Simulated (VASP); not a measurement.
# Ga2AsP (R3m) in VASP: equation of state

Aim: energy against volume of Ga2AsP in PBE, for its equilibrium volume and stiffness.

Program: VASP 6.6.1. These are calculated values, not measurements. Logs are shortened: lines on timing, memory, paths and dates and some standing lists are left out, and cuts for length are marked.

**1. Starting point**

Symmetry: R3m, No. 160, trigonal system. The conventional cell has a = 3.930 Å, b = 3.930 Å, c = 19.252 Å, α = 90.00°, β = 90.00°, γ = 120.00°. As (site symmetry 3m) is surrounded by 4 Ga at 2.42 to 2.45 Å. Ga (site symmetry 3m) has 1 P at 2.36 Å and 3 As at 2.42 Å as nearest neighbours. Around Ga (site symmetry 3m) lie 3 P at 2.39 Å and 1 As at 2.45 Å. Around P (site symmetry 3m) lie 4 Ga at 2.36 to 2.39 Å.

The cell comes from a database or a generator and needn't be the stable form of this composition.

**2. Equation of state, PBE, 20.17 Å³/atom (volume scaled by 0.94)**

Contents of INCAR:

```
ALGO = Normal
EDIFF = 1E-7
ENCUT = 520
GGA = PE
ISIF = 2
ISMEAR = -1
LASPH = True
LCHARG = False
LREAL = False
LWAVE = False
NBANDS = 26
NELM = 60
PREC = Accurate
SIGMA = 0.05
```

Contents of KPOINTS:

```
k-points
0
Gamma
  8 8 8
```

Contents of POSCAR:

```
Ga2AsP
1.0
    1.9249939076      1.1113957507      6.2862635250
   -1.9249939076      1.1113957507      6.2862635250
    0.0000000000     -2.2227915014      6.2862635250
As Ga P
1 2 1
Direct
    0.8750665300      0.8750665300      0.8750665300
    0.4975089600      0.4975089600      0.4975089600
    0.0024443000      0.0024443000      0.0024443000
    0.3749802200      0.3749802200      0.3749802200
```

Potentials or basis: VASP PAW PBE potentials, release 64 (As, Ga_d, P).

Run with:

```bash
$ cat potpaw_PBE.64/As/POTCAR potpaw_PBE.64/Ga_d/POTCAR potpaw_PBE.64/P/POTCAR > POTCAR
$ mpirun -np 1 vasp_std > vasp.out
```

OUTCAR:

```text
EDIFF = 1E-7
   ENCUT = 520
   GGA = PE
   ISIF = 2
   ISMEAR = -1
   LASPH = True
   LREAL = False
   NELM = 60
   PREC = Accurate

 Found     65 irreducible k-points:

 Following reciprocal coordinates:
            Coordinates               Weight
  0.000000  0.000000  0.000000      1.000000
  0.125000  0.000000  0.000000      6.000000
  0.250000  0.000000  0.000000      6.000000
  0.375000  0.000000 -0.000000      6.000000
  0.500000  0.000000  0.000000      3.000000
  0.125000  0.125000  0.000000      6.000000
   k-points           NKPTS =     65   k-points in BZ     NKDIM =     65   number of bands    NBANDS=     26
   number of dos      NEDOS =    301   number of ions     NIONS =      4
   total plane-waves  NPLWV = 125000
   dimension x,y,z NGX =    50 NGY =   50 NGZ =   50
   dimension x,y,z NGXF=   100 NGYF=  100 NGZF=  100
   ions per type =               1   2   1
   NGX,Y,Z   is equivalent  to a cutoff of  12.47, 12.47, 12.47 a.u.
   NGXF,Y,Z  is equivalent  to a cutoff of  24.93, 24.93, 24.93 a.u.
 SYSTEM =  unknown system
   PREC   = accura    normal or accurate (medium, high low for compatibility)
   ISTART =      0    job   : 0-new  1-cont  2-samecut
   ICHARG =      2    charge: 1-file 2-atom 10-const
   ISPIN  =      1    spin polarized calculation?
   LNONCOLLINEAR =      F non collinear calculations
   LSORBIT =      F    spin-orbit coupling
   LASPH  =      T    aspherical Exc in radial PAW
   ENCUT  =  520.0 eV  38.22 Ry    6.18 a.u.  12.40 12.40 12.40*2*pi/ulx,y,z
   NELM   =     60;   NELMIN=  2; NELMDL= -5     # of ELM steps
   EDIFF  = 0.1E-06   stopping-criterion for ELM
   LREAL  =      F    real-space projection
   EDIFFG = 0.1E-05   stopping-criterion for IOM
   NSW    =      0    number of steps for IOM
   IBRION =     -1    ionic relax: 0-MD 1-quasi-New 2-CG
   NFREE  =      0    steps in history (QN), initial steepest desc. (CG)
   ISIF   =      2    stress and relaxation
   ISYM   =      2    0-nonsym 1-usesym 2-fastsym
   POTIM  = 0.5000    time-step for ionic-motion
   TEBEG  =    0.0;   TEEND  =   0.0 temperature during run
   PSTRESS=    0.0 pullay stress
   NELECT =      36.0000    total number of electrons
   NUPDOWN=      -1.0000    fix difference up-down
   EMIN   =  10.00;   EMAX   =-10.00  energy-range for DOS
   EFERMI =   0.00;   METHOD = LEGACY
   ISMEAR =    -1;   SIGMA  =   0.05  broadening in eV -4-tet -1-fermi 0-gaus
   EFERMI_NEDOS =   21; number of points for ismear=-14 and -15
   IALGO  =     38    algorithm
   IMIX   =      4    mixing-type and parameters
     AMIX     =   0.40;   BMIX     =  1.00
     AMIX_MAG =   1.60;   BMIX_MAG =  1.00
  volume/ion in A,a.u.               =      20.17       136.14
  Fermi-wavevector in a.u.,A,eV,Ry     =   1.250917  2.363890 21.290292  1.564792
  Thomas-Fermi vector in A             =   2.384888
   LORBIT       =      0    0 simple, 1 ext, 2 COOP (PROOUT), +10 PAW based schemes
   GGA     = PE    functional components
   LHFCALC =     F    Hartree Fock is set to
   AEXX    =    0.0000 exact exchange contribution
   IVDW    =     0    specifies the selected vdW correction
   LEPSILON=     F    determine dielectric tensor
   LRPA    =     F    only Hartree local field effects (RPA)
 non-spin polarized calculation
  energy-cutoff  :      520.00
  volume of cell :       80.69
 maximum number of plane-waves:      2195
 NGX is ok and might be reduce to    50
   NGX = 25   NGY = 25   NGZ = 25

 number of electron      36.0000002 magnetization

 Free energy of the ion-electron system (eV)
  ---------------------------------------------------
  ext. energy  EPLUGINS =         0.00000000
  ---------------------------------------------------
  free energy    TOTEN  =       -17.15298652 eV

  energy without entropy =      -17.15298645  energy(sigma->0) =      -17.15298648

 E-fermi :   5.5917     XC(G=0):  -9.9789

 val. band max:        4.9648168622   @ k =   0.0000   0.0000   0.0000
 cond. band min:       6.2718331972   @ k =   0.5000   0.5000   0.0000
 fundamental gap:      1.3070163351
 Fermi energy:         5.5916758805

 k-point     1 :       0.0000    0.0000    0.0000
  band No.  band energies     occupation
      1     -10.0628      2.00000
      2      -9.9796      2.00000
      3      -9.9796      2.00000
      4      -9.9013      2.00000
      5      -9.8954      2.00000
      6      -9.8954      2.00000
      7      -9.8424      2.00000
      8      -9.8424      2.00000
      9      -9.7554      2.00000
     10      -9.7554      2.00000
     11      -8.1943      2.00000
     12      -6.0647      2.00000
     13      -2.1122      2.00000
     14       3.5654      2.00000
     15       3.5654      2.00000
     16       4.8552      2.00000
     17       4.9648      1.99999
     18       4.9648      1.99999
     19       6.2985      0.00000
     20       6.5611      0.00000
     21       8.6161      0.00000
     22       8.6161      0.00000
     23       8.7209      0.00000
     24       9.5942      0.00000
     25       9.5942      0.00000
     26      12.9301      0.00000

 k-point     2 :       0.1250    0.0000    0.0000
  band No.  band energies     occupation
      1     -10.0628      2.00000
      2      -9.9887      2.00000
      3      -9.9737      2.00000
      4      -9.9012      2.00000
      5      -9.8977      2.00000
      6      -9.8932      2.00000
      7      -9.8469      2.00000
      8      -9.8378      2.00000
      9      -9.7590      2.00000
     10      -9.7554      2.00000
     11      -8.0013      2.00000
     12      -5.9383      2.00000
     13      -1.9846      2.00000
     14       2.3997      2.00000
     15       3.3372      2.00000
     16       3.4216      2.00000
     17       4.5144      2.00000
     18       4.5169      2.00000
     19       7.2331      0.00000
     20       7.5816      0.00000
     21       8.4563      0.00000
     22       9.1962      0.00000
     23       9.2375      0.00000
     24       9.6116      0.00000
     25      10.1779      0.00000
     26      13.3902      0.00000

 k-point     3 :       0.2500    0.0000    0.0000
  band No.  band energies     occupation
      1     -10.0681      2.00000
      2     -10.0073      2.00000
      3      -9.9605      2.00000
      4      -9.9086      2.00000
      5      -9.9009      2.00000
      6      -9.8874      2.00000
      7      -9.8458      2.00000
      8      -9.8271      2.00000
      9      -9.7672      2.00000
     10      -9.7541      2.00000
     11      -7.4520      2.00000
     12      -5.6123      2.00000
     13      -1.7493      2.00000
     14       0.8823      2.00000
     15       1.4115      2.00000
     16       2.8929      2.00000
     17       3.6455      2.00000
     18       3.7295      2.00000
     19       7.3363      0.00000
     20       7.8568      0.00000
     21       8.6997      0.00000
     22      10.3480      0.00000
     23      10.4293      0.00000
     24      10.8272      0.00000
     25      11.5256      0.00000
     26      12.5636      0.00000

 k-point     4 :       0.3750    0.0000   -0.0000
  band No.  band energies     occupation
      1     -10.0797      2.00000
      2     -10.0228      2.00000
      3      -9.9491      2.00000
      4      -9.9159      2.00000
      5      -9.9040      2.00000
      6      -9.8801      2.00000
      7      -9.8376      2.00000
      8      -9.8180      2.00000
      9      -9.7743      2.00000
     10      -9.7506      2.00000
     11      -6.6342      2.00000
     12      -5.3577      2.00000
     13      -1.8514      2.00000
     14      -0.3857      2.00000
     15       0.6104      2.00000
     16       2.5183      2.00000
     17       2.5507      2.00000
     18       3.1294      2.00000
     19       7.0315      0.00000
     20       7.6036      0.00000
     21       9.2491      0.00000
     22      10.6497      0.00000
     23      10.8053      0.00000
     24      11.3599      0.00000
     25      12.4493      0.00000
     26      12.4986      0.00000

 k-point     5 :       0.5000    0.0000    0.0000
  band No.  band energies     occupation
      1     -10.0858      2.00000
      2     -10.0287      2.00000
      3      -9.9451      2.00000
      4      -9.9190      2.00000
      5      -9.9041      2.00000
      6      -9.8765      2.00000
      7      -9.8338      2.00000
      8      -9.8149      2.00000
      9      -9.7770      2.00000
     10      -9.7483      2.00000
     11      -5.8783      2.00000
     12      -5.6257      2.00000
     13      -1.6524      2.00000
     14      -1.4971      2.00000
     15       1.3178      2.00000
     16       1.4600      2.00000
     17       2.4337      2.00000
     18       2.9062      2.00000
     19       6.9452      0.00000
     20       7.4322      0.00000
     21       9.8210      0.00000
     22       9.8848      0.00000
     23      11.4019      0.00000
     24      11.4767      0.00000
     25      11.8183      0.00000
     26      12.2497      0.00000

 k-point     6 :       0.1250    0.1250    0.0000
  band No.  band energies     occupation
      1     -10.0627      2.00000
      2      -9.9883      2.00000
      3      -9.9740      2.00000
      4      -9.9025      2.00000
      5      -9.8965      2.00000
      6      -9.8936      2.00000
      7      -9.8478      2.00000
      8      -9.8372      2.00000
      9      -9.7592      2.00000
     10      -9.7551      2.00000
     11      -7.9845      2.00000
     12      -5.9851      2.00000
     13      -1.9097      2.00000
     14       2.4969      2.00000
     15       3.1661      2.00000
     16       3.2423      2.00000
     17       4.6087      2.00000
     18       4.6927      2.00000
     19       7.1080      0.00000
     20       7.3932      0.00000
     21       9.0050      0.00000
     22       9.0554      0.00000
     23       9.1145      0.00000
     24       9.5589      0.00000
     25      10.2907      0.00000
     26      12.9563      0.00000

 [... further k-points ...]

------------------------ aborting loop because EDIFF is reached ----------------------------------------

  FORCE on cell =-STRESS in cart. coord.  units (eV):
  Direction    XX          YY          ZZ          XY          YZ          ZX
  --------------------------------------------------------------------------------------
  -------------------------------------------------------------------------------------
  Total        4.2457106      4.2457106      4.2868942      0.0000000     -0.0000000      0.0000000
  in kB       84.2983454     84.2983454     85.1160416      0.0000000     -0.0000000      0.0000000
  external PRESSURE =      84.5709108 kB  Pullay stress =       0.0000000 kB

 VOLUME and BASIS-vectors are now :
 -----------------------------------------------------------------------------
  energy-cutoff  :      520.00
  volume of cell :       80.69
      direct lattice vectors                 reciprocal lattice vectors
     1.924993908  1.111395751  6.286263525     0.259741082  0.149961583  0.053025670
    -1.924993908  1.111395751  6.286263525    -0.259741082  0.149961583  0.053025670
     0.000000000 -2.222791501  6.286263525     0.000000000 -0.299923167  0.053025670

 POSITION                                       TOTAL-FORCE (eV/Angst)
 -----------------------------------------------------------------------------------
      0.00000      0.00000     16.50270         0.000000      0.000000      0.089934
      0.00000      0.00000      9.38242         0.000000      0.000000     -0.078121
      0.00000      0.00000      0.04610         0.000000     -0.000000      0.070183
      0.00000      0.00000      7.07167         0.000000     -0.000000     -0.081996
 -----------------------------------------------------------------------------------
    total drift:                                0.000000     -0.000000      0.000029

  FREE ENERGIE OF THE ION-ELECTRON SYSTEM (eV)
  ---------------------------------------------------
  free  energy   TOTEN  =       -17.1529865151 eV

  energy  without entropy=      -17.1529864458  energy(sigma->0) =      -17.15298648
```

It took 5.3 min on 1 thread of Intel Xeon Platinum 8488C (Sapphire Rapids), shared host; peak memory 0.42 GiB.

Results:

```yaml
Free_energy: -17.1530 eV
Pressure: 8.5 GPa
Largest_force: 0.090 eV/Å
Band_gap_on_the_k_mesh: 1.31 eV, indirect (least direct gap 1.33 eV)
```

**3. Equation of state, PBE, 20.60 Å³/atom (volume scaled by 0.96)**

Contents of INCAR:

```
PREC     = Accurate       # precision mode
ENCUT    = 520            # plane-wave cutoff, eV
EDIFF    = 1E-7           # SCF threshold, eV
ISMEAR   = -1             # smearing method
SIGMA    = 0.05           # smearing width, eV
LREAL    = F              # projectors in reciprocal space
LASPH    = T              # aspherical terms in the spheres
NELM     = 100            # most SCF steps
ALGO     = Normal         # electronic algorithm
ISIF     = 2              # what is computed and relaxed
LWAVE    = F              # write WAVECAR
LCHARG   = F              # write CHGCAR
GGA      = PE             # functional
NBANDS   = 26             # bands
```

Contents of KPOINTS:

```
regular mesh
0
Gamma
  8 8 8
```

Contents of POSCAR:

```
Ga2AsP
1.0
    1.9385506494      1.1192227392      6.3305344451
   -1.9385506494      1.1192227392      6.3305344451
    0.0000000000     -2.2384454784      6.3305344451
As Ga P
1 2 1
Direct
    0.8750665300      0.8750665300      0.8750665300
    0.4975089600      0.4975089600      0.4975089600
    0.0024443000      0.0024443000      0.0024443000
    0.3749802200      0.3749802200      0.3749802200
```

Potentials or basis: VASP PAW PBE potentials, release 64 (As, Ga_d, P).

Run with:

```bash
$ cat potpaw_PBE.64/As/POTCAR potpaw_PBE.64/Ga_d/POTCAR potpaw_PBE.64/P/POTCAR > POTCAR
$ mpirun -np 1 vasp_std > vasp.out
```

Run time: 5.1 min. Hardware: 1 thread of Intel Xeon Platinum 8488C (Sapphire Rapids), shared host; peak memory 0.42 GiB.

Results (log left out):

| Item | Value |
| --- | --- |
| Free energy | -17.2323 eV |
| Pressure | 6.3 GPa |
| Largest force | 0.071 eV/Å |
| Band gap on the k mesh | 1.24 eV, direct |

**4. Equation of state, PBE, 21.03 Å³/atom (volume scaled by 0.98)**

Contents of INCAR:

```
PREC = Accurate
ENCUT = 520
EDIFF = 1E-7
ISMEAR = -1
SIGMA = 0.05
LREAL = F
LASPH = T
NELM = 80
ALGO = Normal
ISIF = 2
LWAVE = F
LCHARG = F
GGA = PE
NBANDS = 26
```

KPOINTS is that of step 3.

Contents of POSCAR:

```
Ga2AsP
1.0
    1.9519203867      1.1269417607      6.3741946830
   -1.9519203867      1.1269417607      6.3741946830
    0.0000000000     -2.2538835213      6.3741946830
As Ga P
1 2 1
Direct
    0.8750665300      0.8750665300      0.8750665300
    0.4975089600      0.4975089600      0.4975089600
    0.0024443000      0.0024443000      0.0024443000
    0.3749802200      0.3749802200      0.3749802200
```

Run with:

```bash
$ cat potpaw_PBE.64/As/POTCAR potpaw_PBE.64/Ga_d/POTCAR potpaw_PBE.64/P/POTCAR > POTCAR
$ mpirun -np 1 vasp_std > vasp.out
```

Wall time 5.8 min (1 thread of Intel Xeon Platinum 8488C (Sapphire Rapids), shared host); peak memory 0.43 GiB.

Results (log left out):

```yaml
Free_energy: -17.2902 eV
Pressure: 4.5 GPa
Largest_force: 0.061 eV/Å
Band_gap_on_the_k_mesh: 1.13 eV, direct
```

**5. Equation of state, PBE, 21.89 Å³/atom (volume scaled by 1.02)**

Contents of INCAR:

```
SYSTEM = Ga2AsP
ALGO = Normal ; EDIFF = 1E-7
ENCUT = 520 ; GGA = PE
ISIF = 2 ; ISMEAR = -1
LASPH = .True. ; LCHARG = .False.
LREAL = .False. ; LWAVE = .False.
NBANDS = 26 ; NELM = 100
PREC = Accurate ; SIGMA = 0.05
```

Contents of KPOINTS:

```
k-points
0
Gamma
  8 8 8
  0 0 0
```

Contents of POSCAR:

```
Ga2AsP
1.0
    1.9781237871      1.1420703009      6.4597645539
   -1.9781237871      1.1420703009      6.4597645539
    0.0000000000     -2.2841406019      6.4597645539
As Ga P
1 2 1
Direct
    0.8750665300      0.8750665300      0.8750665300
    0.4975089600      0.4975089600      0.4975089600
    0.0024443000      0.0024443000      0.0024443000
    0.3749802200      0.3749802200      0.3749802200
```

Run with:

```bash
$ cat potpaw_PBE.64/As/POTCAR potpaw_PBE.64/Ga_d/POTCAR potpaw_PBE.64/P/POTCAR > POTCAR
$ mpirun -np 1 vasp_std > vasp.out
```

Run time: 8.9 min. Hardware: 1 thread of Intel Xeon Platinum 8488C (Sapphire Rapids), shared host; peak memory 0.48 GiB.

The run converged. Its results:

- Free energy: -17.3501 eV
- Pressure: 1.2 GPa
- Largest force: 0.047 eV/Å
- Band gap on the k mesh: 0.85 eV, direct

**6. Equation of state, PBE, 22.32 Å³/atom (volume scaled by 1.04)**

Changes to INCAR since step 5:

```diff
@@ -6,3 +6,3 @@
 LREAL = .False. ; LWAVE = .False.
-NBANDS = 26 ; NELM = 100
+NBANDS = 26 ; NELM = 80
 PREC = Accurate ; SIGMA = 0.05
```

KPOINTS is that of step 5.

Contents of POSCAR:

```
Ga2AsP
1.0
    1.9909691066      1.1494865497      6.5017122524
   -1.9909691066      1.1494865497      6.5017122524
    0.0000000000     -2.2989730993      6.5017122524
As Ga P
1 2 1
Direct
    0.8750665300      0.8750665300      0.8750665300
    0.4975089600      0.4975089600      0.4975089600
    0.0024443000      0.0024443000      0.0024443000
    0.3749802200      0.3749802200      0.3749802200
```

Potentials or basis: VASP PAW PBE potentials, release 64 (As, Ga_d, P).

Run with:

```bash
$ cat potpaw_PBE.64/As/POTCAR potpaw_PBE.64/Ga_d/POTCAR potpaw_PBE.64/P/POTCAR > POTCAR
$ mpirun -np 1 vasp_std > vasp.out
```

It took 8.2 min on 1 thread of Intel Xeon Platinum 8488C (Sapphire Rapids), shared host; peak memory 0.45 GiB.

The run converged. Its results:

| Item | Value |
| --- | --- |
| Free energy | -17.3559 eV |
| Pressure | -0.1 GPa |
| Largest force | 0.041 eV/Å |
| Band gap on the k mesh | 0.71 eV, direct |

**7. Equation of state, PBE, 22.75 Å³/atom (volume scaled by 1.06)**

Contents of INCAR:

```
SYSTEM = Ga2AsP
PREC     = Accurate       ! precision mode
ENCUT    = 520            ! plane-wave cutoff, eV
EDIFF    = 1E-7           ! SCF threshold, eV
ISMEAR   = -1             ! smearing method
SIGMA    = 0.05           ! smearing width, eV
LREAL    = .False.        ! projectors in reciprocal space
LASPH    = .True.         ! aspherical terms in the spheres
NELM     = 60             ! most SCF steps
ALGO     = Normal         ! electronic algorithm
ISIF     = 2              ! what is computed and relaxed
LWAVE    = .False.        ! write WAVECAR
LCHARG   = .False.        ! write CHGCAR
GGA      = PE             ! functional
NBANDS   = 26             ! bands
```

Contents of KPOINTS:

```
Automatic mesh
0
Gamma
  8 8 8
  0 0 0
```

Contents of POSCAR:

```
Ga2AsP
1.0
    2.0036507804      1.1568083174      6.5431255489
   -2.0036507804      1.1568083174      6.5431255489
    0.0000000000     -2.3136166349      6.5431255489
As Ga P
1 2 1
Direct
    0.8750665300      0.8750665300      0.8750665300
    0.4975089600      0.4975089600      0.4975089600
    0.0024443000      0.0024443000      0.0024443000
    0.3749802200      0.3749802200      0.3749802200
```

Run with:

```bash
$ cat potpaw_PBE.64/As/POTCAR potpaw_PBE.64/Ga_d/POTCAR potpaw_PBE.64/P/POTCAR > POTCAR
$ mpirun -np 1 vasp_std > vasp.out
```

Run time: 5.4 min. Hardware: 1 thread of Intel Xeon Platinum 8488C (Sapphire Rapids), shared host; peak memory 0.45 GiB.

Results (log left out):

* Free energy: -17.3478 eV
* Pressure: -1.4 GPa
* Largest force: 0.035 eV/Å
* Band gap on the k mesh: 0.57 eV, direct

**8. Equation of state, PBE**

No new run: the results of the series are fitted here.

What came out:

- Equilibrium volume: 22.28 Å³/atom
- Bulk modulus at fixed shape and positions: 68 GPa
- Pressure derivative of the bulk modulus: 4.6

Energy against volume, from the lowest point:
```csv
volume (Å³/atom),energy (meV/atom)
20.174,50.72
20.603,30.89
21.032,16.43
21.461,6.78
21.890,1.45
22.320,0.00
22.749,2.03
```

Caveat: the cell was scaled at fixed shape and fractional positions, which overstates the stiffness of a crystal with free parameters, most of all of layers and chains.
